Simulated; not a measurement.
# SnS: the effect of exact exchange

The system is SnS.

```
Sn S
1.0
     0.00000    3.26514    3.26514
     3.26514    0.00000    3.26514
     3.26514    3.26514    0.00000
Sn S
1 1
Direct
  0.00000 0.00000 0.00000
  0.25000 0.25000 0.25000
```

Measurements of this composition are mostly on another form, of space group No. 62.

Alike in all runs:

```yaml
Program: an electronic-structure code
Task: single point
Functional: HSE06 form with a typed share of exact exchange
Potentials_or_basis: built-in PAW
Cutoff: "420 eV (not typed: the program's choice for these potentials)"
k_mesh: 4 × 4 × 4
Occupations: fermi-dirac, width 0.05 eV
Spin: no spin polarisation
```

```tsv
exact exchange	gap on the mesh (eV)	pressure (GPa)
0.4	0.84	-1.0
0.5	?	?
0.05	0.26	-0.3
0.1	0.33	-0.4
0.15	0.41	-0.5
0.2	0.49	-0.6
0.25	0.58	-0.7
0.3	0.66	-0.8
```

**Question.** What does the run with exact exchange 0.5 give?

**Answer.** gap on the mesh 1.04 eV; pressure -1.2 GPa.

Worked out: A straight line through the other rows of the gap on the mesh, of slope 1.66 eV per unit of exact exchange, extrapolates to 1.00 eV, against the run's 1.04. A straight line through the other rows of the pressure, of slope -2 GPa per unit of exact exchange, extrapolates to -1.2 GPa, against the run's -1.2.

Caveats: spin-orbit coupling is left out, which moves the levels of the heavy elements; the PAW data sets come from PBE, with cores solved anew for the run's functional, which leaves a small shift of forces and pressure; the thresholds are loose for stress.

A k mesh can miss the band edges.

Run times: 8 timed runs behind this (inputs of 2 atoms) needed 13 to 18 s of wall time each (median 16 s), on 2 threads of AMD EPYC 7R32 (Zen 2) or Intel Xeon Platinum 8259CL (Skylake/Cascade Lake). Launch command: `dft run input.yaml --threads 2 --pin off --max-ram 5632MiB --backend cpu --events-out ev --progress --plain --runs-dir out`. The hosts were shared, so the times are rough. The program was a development build.
